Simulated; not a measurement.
# Calculated ¹⁷O NMR of the central transition for H8PtO6

Cell: a computed structure from the Materials Project (it need not be an observed phase), atoms as given.

```
H Pt O
1.0
     4.20674   -3.70128    0.00000
     4.20674    3.70128    0.00000
    -0.57291    0.00000    7.28986
H Pt O
16 2 12
Direct
  0.62605 0.87128 0.15240
  0.47552 0.14658 0.16065
  0.13227 0.37991 0.35246
  0.89055 0.25695 0.25333
  0.37991 0.13227 0.85246
  0.25695 0.89055 0.75333
  0.14658 0.47552 0.66065
  0.87128 0.62605 0.65240
  0.60679 0.75508 0.90768
  0.43765 0.46217 0.49076
  0.46217 0.43765 0.99076
  0.75508 0.60679 0.40768
  0.02935 0.94614 0.01673
  0.16643 0.85128 0.28742
  0.85128 0.16643 0.78742
  0.94614 0.02935 0.51673
  0.49790 0.00414 0.49568
  0.00414 0.49790 0.99568
  0.59610 0.03522 0.23535
  0.96893 0.40646 0.25930
  0.40646 0.96893 0.75930
  0.03522 0.59610 0.73535
  0.66254 0.66616 0.01801
  0.31562 0.34486 0.48891
  0.34486 0.31562 0.98891
  0.66616 0.66254 0.51801
  0.13891 0.80976 0.07364
  0.18366 0.87248 0.42675
  0.87248 0.18366 0.92675
  0.80976 0.13891 0.57364
```

Atoms are numbered from 1 in the order listed; like atoms form one site, named after its first atom.

All values are calculated (DFT, PBE, plane waves and PAW, scalar-relativistic, 420 eV cutoff, Γ-centred 4×4×3 k-points, Fermi–Dirac smearing 0.02 eV), not measured.

¹⁷O has I = 5/2 and Q = -25.58 mb (Pyykkö 2018); at 21.1 T its Larmor frequency is ν₀ = 121.8 MHz. Only the quadrupole interaction is simulated: positions count from each site's isotropic chemical shift, and J coupling is left out, as are shift anisotropy and dipolar coupling, which fast spinning averages.

(1) Give C_Q, η, the quadrupolar product P_Q = |C_Q|(1 + η²/3)^½, the second-order isotropic shift and the breadth of the pattern (fast magic-angle spinning) for each O site.

Results:

(1) 

| site | first shell | C_Q (MHz) | η | P_Q (MHz) | δ_QIS (ppm) | breadth (kHz) |
| --- | --- | --- | --- | --- | --- | --- |
| O19 | 2 H at 1.02–1.07 Å, 1 Pt at 2.04 Å | 7.75 | 0.20 | 7.80 | -24.6 | 6.76 |
| O20 | 2 H at 0.99–1.11 Å, 1 Pt at 2.05 Å; also 1 H at 1.88 Å | 7.52 | 0.35 | 7.67 | -23.8 | 6.68 |
| O23 | 1 H at 0.99 Å, 1 Pt at 2.03 Å; also 2 H at 1.47–1.80 Å | 7.08 | 0.72 | 7.68 | -23.8 | 6.65 |
| O24 | 1 H at 1.01 Å, 1 Pt at 2.05 Å; also 2 H at 1.39–1.69 Å | 6.59 | 0.59 | 6.97 | -19.6 | 5.54 |
| O27 | 1 H at 1.01 Å, 1 Pt at 2.03 Å; also 1 H at 1.57 Å | 7.64 | 0.79 | 8.41 | -28.6 | 7.90 |
| O28 | 1 H at 1.02 Å, 1 Pt at 2.02 Å; also 1 H at 1.65 Å | 7.82 | 0.80 | 8.61 | -30.0 | 8.29 |

δ_QIS = −(ν_Q²/30ν₀²)[I(I+1) − 3/4](1 + η²/3) × 10⁶ ppm with ν_Q = 3|C_Q|/[2I(2I−1)]; it falls as 1/B₀² in ppm, and the breadth as 1/B₀ in kHz.

At O19 and O20 V_zz stands upright on the plane through its three neighbours (within 8°) in each case. At O23 and O24 V_zz stands upright on the plane of its two bonds (within 8°) in each case.

Without spin–orbit coupling the gradients at and beside Pt can be off by some per cent, at some sites by more.

The run behind this (30 atoms in its input) took 58 s on one thread of Arm Neoverse V1. Command: `dft run input.yaml --threads 1 --pin off --max-ram 2560MiB --backend cpu --events-out ev --progress --plain --runs-dir out`. The host was shared, and the program was a development build.
